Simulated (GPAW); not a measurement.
The system is Ge.

```
Ge
1.0
     5.93000    0.00000    0.00000
     0.00000    5.93000    0.00000
     0.00000    0.00000    6.98000
Ge
12
Cartesian
  2.2237 0.9885 5.2350
  1.9765 5.1887 3.4900
  3.7062 4.9415 1.7450
  3.9535 0.7412 0.0000
  5.1887 1.9765 3.4900
  4.9415 3.7062 5.2350
  0.7412 3.9535 0.0000
  0.9885 2.2237 1.7450
  3.4097 2.5202 1.7450
  0.4447 0.4447 0.0000
  2.5202 3.4097 5.2350
  5.4852 5.4852 3.4900
```

This isn't the form of Ge at room conditions, which is diamond.

| Property | Result |
| --- | --- |
| Program | GPAW 26.7.0 |
| Task | relaxation of cell and atoms |
| Functional | r2SCAN |
| Dispersion | D4 |
| Potentials or basis | GPAW PAW data sets (gpaw-data 1.2.1) |
| Cutoff | 600 eV |
| Basis | pw |
| k mesh | 3 × 3 × 3 |
| Occupations | fermi-dirac, width 0.05 eV |
| Spin | no spin polarisation |

At the start: pressure 0.4 GPa; volume 20.45 Å³/atom.

Q: Where does the relaxation end?

A: Over 8 steps the energy falls by 13.4 meV/atom and the volume is 20.56 Å³/atom (+0.5 %); space group P4_32_12 (No. 96, to 0.05 Å).

The path:
```tsv
step	energy change (eV)	largest force (eV/Å)	pressure (GPa)	volume (Å³)
1	0.0000	0.8722	0.36	245.45
2	-0.0529	0.6647	0.32	245.49
3	-0.1266	0.1963	0.33	245.64
4	-0.1313	0.1738	0.32	245.69
5	-0.1491	0.0831	0.23	246.02
6	-0.1505	0.0854	0.20	246.09
7	-0.1589	0.0749	-0.02	246.55
8	-0.1612	0.0394	-0.11	246.71
```

Final structure:
```
Ge
1.0
     5.92441    0.00000    0.00000
     0.00000    5.92441    0.00000
     0.00000    0.00000    7.02895
Ge
12
Direct
  0.37312 0.17136 0.75055
  0.32864 0.87312 0.50055
  0.62688 0.82864 0.25055
  0.67136 0.12688 0.00055
  0.87312 0.32864 0.49945
  0.82864 0.62688 0.74945
  0.12688 0.67136 0.99945
  0.17136 0.37312 0.24945
  0.58621 0.41379 0.25000
  0.08621 0.08621 0.00000
  0.41379 0.58621 0.75000
  0.91379 0.91379 0.50000
```

Caveat: the k mesh is coarse; the real-space grid changes only in steps as the cell moves; the PAW data sets were made with another functional, which shifts forces and pressure a little.

Time and hardware: the r2SCAN+D4 cell relaxation behind this (12 atoms in its input) took 41 min of wall time on one thread of Arm Neoverse V1. The host was shared with other jobs.
